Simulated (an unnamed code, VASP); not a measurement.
**Fe in VASP and in the unnamed code**

Contents of INCAR:

```
SYSTEM = Fe
ALGO = Normal
EDIFF = 1E-8
ENCUT = 520
GGA = PE
ISIF = 2
ISMEAR = -1
LASPH = .True.
LCHARG = .False.
LEFG = .True.
LREAL = .False.
LWAVE = .False.
NBANDS = 15
NELM = 80
PREC = Accurate
SIGMA = 0.08
```

File KPOINTS:

```
k-points
0
Gamma
  17 17 10
  0 0 0
```

The input POSCAR:

```
Fe
1.0
    2.4012595311      0.0000000000      0.0000000000
   -1.2006297656      2.0795517550      0.0000000000
    0.0000000000      0.0000000000      3.7900100715
Fe
2
Direct
    0.3333333333      0.6666666667      0.2500000000
    0.6666666667      0.3333333333      0.7500000000
```

Input for the unnamed code:

```yaml
crystal:
  lattice:
    - [2.4012595311, 0.0, 0.0]
    - [-1.2006297656, 2.079551755, 0.0]
    - [0.0, 0.0, 3.7900100715]
  atoms:
    - { symbol: Fe, position: [0.3333333333, 0.6666666667, 0.25] }
    - { symbol: Fe, position: [0.6666666667, 0.3333333333, 0.75] }
kpoints:
  mp_grid: { grid: [17, 17, 10] }
scf:
  occupations: { method: fermi_dirac, width: 0.08 }
hamiltonian:
  xc: pbe
  pseudopotentials: { kind: all_electron, datasets: crystal }
output:
  forces: true
  stress: true
  eigenvalues: true
  efg: { contact_densities: true }
```

Change from the starting cell: volume scaled by 0.96, crystal datasets.

Alike in both runs: task electric field gradients; functional PBE; k mesh 17 × 17 × 10; occupations fermi-dirac, width 0.08 eV; no spin polarisation.

|  | VASP | unnamed code |
| --- | --- | --- |
| version | VASP 6.6.1 | unnamed code |
| potentials or method | VASP PAW PBE potentials, release 64 (Fe) | all-electron PAW with datasets made for the crystal, scalar-relativistic |
| plane-wave cutoff (eV) | 520 | see its input |

```csv
,VASP,unnamed code,unnamed code less VASP
pressure (GPa),25.1,25.9,+0.84
largest component of the traceless stress (GPa),1.20,1.35,+0.148
Vzz of the field gradient on the site that differs most (V/Å²),-8.4,-4.5,+3.93
```

The unnamed code ran all-electron here, so the differences hold the error of VASP's frozen core and of both bases. The unnamed code warned: «printed_levels_off».

Caveats: so large a pressure means that the cell lies far from this level's equilibrium, or that cutoff or potentials fall short (VASP); the run has no spin polarisation. Spin polarisation is off, so any magnetic state and its effect on volume and gap are missing.

Cost of the runs:

- unnamed code: 34 s of wall time on 1 thread of an Arm Neoverse V1, started by `dft run input.yaml --threads 1 --pin off --max-ram 3072MiB --backend cpu --events-out ev --progress --plain --runs-dir out`.

Each time is that of a single run on a host shared with other jobs, which can slow it. A run may also have computed things that aren't shown. The unnamed code was a development build. These times show the scale of the cost.
